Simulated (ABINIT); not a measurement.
# NbTe2 (P-3m1) in ABINIT: single point with WC

Aim: the single point of NbTe2 with WC.

Everything below comes from runs of ABINIT 10.8.3 (patched build). Logs are shortened: lines on timing, memory, paths and dates and some standing lists are left out, and cuts for length are marked. The log counts tension as positive stress, the text compression.

## Step 1: The structure

It takes space group P-3m1 (No. 164, trigonal). Conventional cell: a = 3.720 Å, b = 3.720 Å, c = 7.148 Å, α = 90.00°, β = 90.00°, γ = 120.00°. Around Te (site symmetry 3m) lie 3 Nb at 2.81 Å. Around Nb (site symmetry -3m) lie 6 Te at 2.81 Å.

Measurements of this composition are mostly on another form, of space group No. 12.

## Step 2: Single point, WC

Contents of run.abi:

```
pp_dirpath "./"
pseudos "Te.upf, Nb.upf"

acell 3*1.0
rprim
     7.0306581664     0.0000000000     0.0000000000
    -3.5153290831     6.0887285773     0.0000000000
     0.0000000000     0.0000000000    13.5082658911
ntypat 2
znucl 52 41
natom 3
typat 1 1 2
xred
     0.3333333333     0.6666666667     0.2543677700
     0.6666666667     0.3333333333     0.7456322300
     0.0000000000     0.0000000000     0.0000000000

ecut 41.0

kptopt 1
ngkpt 6 6 3
nshiftk 1
shiftk 0.0 0.0 0.0

ixc 23

nband 27
occopt 3
tsmear 0.00183747

nstep 100
tolvrs 1.0e-10

iomode 3
prtwf 0
prteig 0
prtebands 0
prtvol 2
prtden 1
prtvha 1
prtvclmb 1
prtpot 1
prtelf 1
```

Potentials or basis: PseudoDojo NC SR PBEsol v0.4.1 standard.

Run with:

```console
abinit run.abi > log 2>&1
```

run.abo:

```text
.Version 10.8.3 of ABINIT
 Symmetries : space group P-3 m 1 (#164); Bravais hP (primitive hexag.)
================================================================================
 Values of the parameters that define the memory need of the present run
     intxc =       0    ionmov =       0      iscf =       7    lmnmax =       6
     lnmax =       6     mgfft =      80  mpssoang =       3    mqgrid =    3894
     natom =       3  nloc_mem =       1    nspden =       1   nspinor =       1
    nsppol =       1      nsym =      12    n1xccc =    2501    ntypat =       2
    occopt =       3   xclevel =       2
       mpw =        7284          nfft =      162000          nkpt =          17
================================================================================
================================================================================

--------------------------------------------------------------------------------
------------- Echo of variables that govern the present computation ------------
--------------------------------------------------------------------------------
 -outvars: echo values of preprocessed input variables --------
            acell      1.0000000000E+00  1.0000000000E+00  1.0000000000E+00 Bohr
              amu      1.27600000E+02  9.29063800E+01
             ecut      4.10000000E+01 Hartree
              ixc          23
         kptrlatt        6    0    0      0    6    0      0    0    3
          kptrlen      4.05247977E+01
            natom           3
            nband          27
            ngfft          45      45      80
             nkpt          17
            nstep         100
             nsym          12
           ntypat           2
           occopt           3
        prtebands           0
           prteig           0
           prtelf           1
           prtpot           1
         prtvclmb           1
           prtvha           1
           prtvol           2
            prtwf           0
            rprim      7.0306581664E+00  0.0000000000E+00  0.0000000000E+00
                      -3.5153290831E+00  6.0887285773E+00  0.0000000000E+00
                       0.0000000000E+00  0.0000000000E+00  1.3508265891E+01
          spgroup         164
           tolvrs      1.00000000E-10
           tsmear      1.83747000E-03 Hartree
            typat      1  1  2
           xangst      3.5278179778E-11  2.1480109362E+00  1.8182885997E+00
                       1.8602320384E+00  1.0740054681E+00  5.3299778638E+00
                       0.0000000000E+00  0.0000000000E+00  0.0000000000E+00
            xcart      6.6666098000E-11  4.0591523849E+00  3.4360674713E+00
                       3.5153290832E+00  2.0295761924E+00  1.0072198420E+01
                       0.0000000000E+00  0.0000000000E+00  0.0000000000E+00
             xred      3.3333333333E-01  6.6666666667E-01  2.5436777000E-01
                       6.6666666667E-01  3.3333333333E-01  7.4563223000E-01
                       0.0000000000E+00  0.0000000000E+00  0.0000000000E+00
            znucl       52.00000   41.00000

================================================================================

 chkinp: Checking input parameters for consistency.

================================================================================
== DATASET  1 ==================================================================

--- !DatasetInfo
iteration_state: {dtset: 1, }
dimensions: {natom: 3, nkpt: 17, mband: 27, nsppol: 1, nspinor: 1, nspden: 1, mpw: 7284, }
cutoff_energies: {ecut:  41.0, pawecutdg:  -1.0, }
electrons: {nelect:   4.50000000E+01, charge:   0.00000000E+00, occopt:   3.00000000E+00, tsmear:   1.83747000E-03, }
meta: {optdriver: 0, ionmov: 0, optcell: 0, iscf: 7, paral_kgb: 0, }
...

 Exchange-correlation functional for the present dataset will be:
  GGA: Wu Cohen functional - ixc=23
  Z. Wu and R. E. Cohen, PRB 73, 235116 (2006)

 Real(R)+Recip(G) space primitive vectors, cartesian coordinates (Bohr,Bohr^-1):
 R(1)=  7.0306582  0.0000000  0.0000000  G(1)=  0.1422342  0.0821190  0.0000000
 R(2)= -3.5153291  6.0887286  0.0000000  G(2)=  0.0000000  0.1642379  0.0000000
 R(3)=  0.0000000  0.0000000 13.5082659  G(3)=  0.0000000  0.0000000  0.0740287
 Unit cell volume ucvol=  5.7825873E+02 bohr^3
 Angles (23,13,12)=  9.00000000E+01  9.00000000E+01  1.20000000E+02 degrees

 getcut: wavevector=  0.0000  0.0000  0.0000  ngfft=  45  45  80
         ecut(hartree)=     41.000   => boxcut(ratio)=   2.05463

--- Pseudopotential description ------------------------------------------------
- pspini: atom type   1  psp file is ./Te.upf
12 -116133 2 -1 1294                          pspcod,pspxc,lmax,lloc,mmax
     nproj     2     2     2

- pspini: atom type   2  psp file is ./Nb.upf
12 -116133 2 -1 1660                          pspcod,pspxc,lmax,lloc,mmax
[... 92 lines left out ...]
  1.25E-17 3.31E-19 3.31E-19 3.09E-19 3.09E-19 2.09E-19 2.09E-19 1.52E-19
  1.52E-19 2.28E-19 4.30E-20 1.27E-18 1.29E-18 8.06E-18 5.27E-18 4.87E-18
  1.38E-17 2.25E-17 2.26E-17 4.46E-18 4.24E-17 7.51E-18 7.68E-18 1.22E-18
  1.09E-18 6.47E-14 4.33E-14
   0.1667  0.0000  0.0000    1  2.09917E-14 kpt; spin; max resid(k); each band:
  1.27E-17 3.39E-19 3.98E-19 3.46E-19 2.65E-19 2.96E-19 2.53E-19 1.38E-19
  1.33E-19 2.26E-19 1.20E-19 2.37E-18 1.75E-18 8.30E-18 6.65E-18 7.23E-18
  1.37E-17 1.54E-17 2.52E-17 2.25E-17 2.12E-17 1.31E-17 3.11E-17 2.44E-17
  2.03E-17 3.35E-16 2.10E-14
   0.3333  0.0000  0.0000    1  6.70241E-13 kpt; spin; max resid(k); each band:
  1.31E-17 6.33E-19 3.15E-19 3.24E-19 1.96E-19 3.70E-19 2.72E-19 1.95E-19
  1.56E-19 1.71E-19 1.23E-19 5.76E-18 2.50E-18 7.03E-18 7.08E-18 6.62E-18
  8.65E-18 2.26E-17 1.45E-17 2.93E-17 1.46E-17 1.08E-17 3.03E-17 8.57E-17
  1.91E-17 6.70E-13 1.39E-13
   0.5000  0.0000  0.0000    1  1.91183E-10 kpt; spin; max resid(k); each band:
  1.61E-17 7.46E-19 3.63E-19 3.19E-19 1.79E-19 3.86E-19 2.52E-19 3.19E-19
[... 53 lines left out ...]
   0.3333  0.1667  0.3333    1  1.11457E-05 kpt; spin; max resid(k); each band:
  1.48E-17 8.04E-19 3.00E-19 3.04E-19 2.21E-19 3.96E-19 2.97E-19 1.70E-19
  2.09E-19 1.41E-19 1.24E-19 6.50E-18 3.39E-18 6.47E-18 7.91E-18 5.70E-18
  1.39E-17 1.11E-17 2.62E-17 2.04E-17 1.63E-17 1.88E-17 2.51E-17 8.49E-16
  1.17E-14 1.17E-13 1.11E-05
   0.5000  0.1667  0.3333    1  7.02761E-12 kpt; spin; max resid(k); each band:
  1.53E-17 8.09E-19 2.83E-19 2.87E-19 2.43E-19 4.11E-19 3.25E-19 2.18E-19
  1.96E-19 1.44E-19 1.18E-19 6.98E-18 3.15E-18 6.95E-18 6.56E-18 5.99E-18
  1.44E-17 1.11E-17 2.58E-17 1.78E-17 1.83E-17 1.35E-17 2.56E-17 1.10E-16
  7.25E-16 3.27E-15 7.03E-12
   0.3333  0.3333  0.3333    1  4.05582E-12 kpt; spin; max resid(k); each band:
  1.61E-17 9.29E-19 2.75E-19 2.75E-19 2.23E-19 3.53E-19 3.53E-19 3.10E-19
  1.01E-19 1.24E-19 1.24E-19 6.05E-18 6.05E-18 5.99E-18 6.00E-18 6.00E-18
  1.40E-17 1.03E-17 1.03E-17 6.54E-18 2.35E-17 2.35E-17 4.12E-17 3.68E-17
  9.88E-17 1.08E-13 4.06E-12
 reduced coordinates (array xred) for    3 atoms
       0.333333333333      0.666666666667      0.254367770000
       0.666666666667      0.333333333333      0.745632230000
       0.000000000000      0.000000000000      0.000000000000
 rms dE/dt=  6.6128E-03; max dE/dt=  1.4028E-02; dE/dt below (all hartree)
    1       0.000000000000      0.000000000000      0.014027898310
    2       0.000000000000     -0.000000000000     -0.014027898310
    3       0.000000000000      0.000000000000      0.000000000000

 cartesian coordinates (angstrom) at end:
    1      0.00000000003528     2.14801093619677     1.81828859969619
    2      1.86023203840961     1.07400546809838     5.32997786384277
    3      0.00000000000000     0.00000000000000     0.00000000000000

 cartesian forces (hartree/bohr) at end:
    1     -0.00000000000000    -0.00000000000000    -0.00103846773693
    2      0.00000000000000     0.00000000000000     0.00103846773693
    3      0.00000000000000     0.00000000000000    -0.00000000000000
 frms,max,avg= 4.8953839E-04 1.0384677E-03   0.000E+00  0.000E+00  0.000E+00 h/b

 cartesian forces (eV/Angstrom) at end:
    1     -0.00000000000000    -0.00000000000000    -0.05340015807646
    2      0.00000000000000     0.00000000000000     0.05340015807646
    3      0.00000000000000     0.00000000000000    -0.00000000000000
 frms,max,avg= 2.5173076E-02 5.3400158E-02   0.000E+00  0.000E+00  0.000E+00 e/A
 length scales=  1.000000000000  1.000000000000  1.000000000000 bohr
              =  0.529177210544  0.529177210544  0.529177210544 angstroms
 Fermi (or HOMO) energy (hartree) =   0.24296   Average Vxc (hartree)=  -0.38663
 Eigenvalues (hartree) for nkpt=  17  k points:
 kpt#   1, nband= 27, wtk=  0.00926, kpt=  0.0000  0.0000  0.0000 (reduced coord)
  -1.79329   -1.10886   -1.10886   -1.10876   -1.10876   -1.10756   -1.10756   -1.10755
  -1.10755   -1.10698   -1.10691   -0.91355   -0.91355   -0.91249   -0.21907   -0.17776
   0.04396    0.16156    0.16156    0.21737    0.22551    0.24221    0.24221    0.27631
   0.27631    0.36971    0.36971
      occupation numbers for kpt#   1
   2.00000    2.00000    2.00000    2.00000    2.00000    2.00000    2.00000    2.00000
   2.00000    2.00000    2.00000    2.00000    2.00000    2.00000    2.00000    2.00000
   2.00000    2.00000    2.00000    2.00000    1.99985    1.20182    1.20182    0.00000
   0.00000    0.00000    0.00000
 kpt#   2, nband= 27, wtk=  0.05556, kpt=  0.1667  0.0000  0.0000 (reduced coord)
  -1.79322   -1.10883   -1.10879   -1.10876   -1.10867   -1.10764   -1.10761   -1.10755
  -1.10752   -1.10693   -1.10687   -0.91468   -0.91380   -0.91215   -0.20717   -0.17231
   0.05925    0.13369    0.16494    0.18002    0.21856    0.22134    0.22700    0.26966
   0.29024    0.34444    0.36523
      occupation numbers for kpt#   2
   2.00000    2.00000    2.00000    2.00000    2.00000    2.00000    2.00000    2.00000
[... 138 lines left out ...]
      occupation numbers for kpt#  16
   2.00000    2.00000    2.00000    2.00000    2.00000    2.00000    2.00000    2.00000
   2.00000    2.00000    2.00000    2.00000    2.00000    2.00000    2.00000    2.00000
   2.00000    2.00000    2.00000    2.00000    2.00000    2.00000    1.19855    0.00000
   0.00000    0.00000    0.00000
 kpt#  17, nband= 27, wtk=  0.03704, kpt=  0.3333  0.3333  0.3333 (reduced coord)
  -1.79298   -1.10877   -1.10857   -1.10857   -1.10853   -1.10770   -1.10770   -1.10766
  -1.10757   -1.10673   -1.10673   -0.91662   -0.91662   -0.91097   -0.14833   -0.14833
   0.08740    0.08869    0.08869    0.13041    0.14819    0.14819    0.27418    0.27418
   0.28177    0.36020    0.36020
      occupation numbers for kpt#  17
   2.00000    2.00000    2.00000    2.00000    2.00000    2.00000    2.00000    2.00000
   2.00000    2.00000    2.00000    2.00000    2.00000    2.00000    2.00000    2.00000
   2.00000    2.00000    2.00000    2.00000    2.00000    2.00000    0.00000    0.00000
   0.00000    0.00000    0.00000
 Total charge density [el/Bohr^3]
)     Maximum=    1.5865E+00  at reduced coord.    0.7778    0.4000    0.7250
)Next maximum=    1.5865E+00  at reduced coord.    0.6222    0.4000    0.7250
)     Minimum=    6.2019E-04  at reduced coord.    0.3333    0.6667    0.2500
)Next minimum=    6.2019E-04  at reduced coord.    0.6667    0.3333    0.7500
   Integrated=    4.5000E+01

--- !EnergyTerms
iteration_state     : {dtset: 1, }
comment             : Components of total free energy in Hartree
kinetic             :  1.31939129747067E+02
hartree             :  6.90803597255494E+01
xc                  : -6.20413006514076E+01
Ewald energy        : -1.57740604311655E+02
psp_core            :  6.95095577298219E+00
local_psp           : -2.08653615584374E+02
non_local_psp       : -5.14875543214009E+01
internal            : -2.71952629623240E+02
'-kT*entropy'       : -8.21746534212147E-04
total_energy        : -2.71953451369774E+02
total_energy_eV     : -7.40023040615052E+03
band_energy         : -3.00318827627867E+01
...

 Cartesian components of stress tensor (hartree/bohr^3)
  sigma(1 1)=  1.17440238E-04  sigma(3 2)=  0.00000000E+00
  sigma(2 2)=  1.17440238E-04  sigma(3 1)=  0.00000000E+00
  sigma(3 3)=  7.12253594E-05  sigma(2 1)= -1.99350442E-13

-Cartesian components of stress tensor (GPa)         [Pressure= -3.0020E+00 GPa]
- sigma(1 1)=  3.45521109E+00  sigma(3 2)=  0.00000000E+00
- sigma(2 2)=  3.45521111E+00  sigma(3 1)=  0.00000000E+00
- sigma(3 3)=  2.09552242E+00  sigma(2 1)= -5.86509250E-09

== END DATASET(S) ==============================================================
================================================================================

 -outvars: echo values of variables after computation  --------
            acell      1.0000000000E+00  1.0000000000E+00  1.0000000000E+00 Bohr
           etotal     -2.7195345137E+02
            fcart     -1.0212965972E-28 -9.4343338457E-28 -1.0384677369E-03
                       5.1064829862E-29  9.1395109130E-28  1.0384677369E-03
                       5.1064829862E-29  2.9482293267E-29 -0.0000000000E+00
            rprim      7.0306581664E+00  0.0000000000E+00  0.0000000000E+00
                      -3.5153290831E+00  6.0887285773E+00  0.0000000000E+00
                       0.0000000000E+00  0.0000000000E+00  1.3508265891E+01
           strten      1.1744023799E-04  1.1744023849E-04  7.1225359383E-05
                       0.0000000000E+00  0.0000000000E+00 -1.9935044223E-13
           xangst      3.5278179778E-11  2.1480109362E+00  1.8182885997E+00
                       1.8602320384E+00  1.0740054681E+00  5.3299778638E+00
                       0.0000000000E+00  0.0000000000E+00  0.0000000000E+00
             xred      3.3333333333E-01  6.6666666667E-01  2.5436777000E-01
                       6.6666666667E-01  3.3333333333E-01  7.4563223000E-01
                       0.0000000000E+00  0.0000000000E+00  0.0000000000E+00
 Calculation completed.
```

Wall time 2.6 min (1 thread of Arm Neoverse V1, shared host); peak memory 0.15 GiB.

Results:

```
Free energy                                           : -7400.2304 eV
Pressure                                              : -3.0 GPa
Largest force                                         : 0.053 eV/Å
Band gap on the k mesh                                : none (metal or under the smearing width)
Valence electrons inside the program's atomic spheres : Te 11.97; Nb 9.37
```

Forces in eV/Å, atoms in the order of the input:
```
Te   0.000  0.000 -0.053
Te   0.000  0.000  0.053
Nb   0.000  0.000  0.000
```

Levels at points of the mesh, in eV from the Fermi level:
```csv
k point,band 21,band 22,band 23,band 24,band 25,band 26
"(0.00, 0.00, 0.00)",-0.47,-0.02,-0.02,0.91,0.91,3.45
"(0.50, 0.00, 0.00)",-2.44,-0.92,-0.78,1.32,1.76,2.79
```

Caveat: the potentials were made for another functional, which shifts forces and pressure; this functional lacks dispersion, which binds the layers, so the pressure and a relaxed spacing across them are unreliable. The run has no spin-orbit coupling, so splittings on Te are missing.
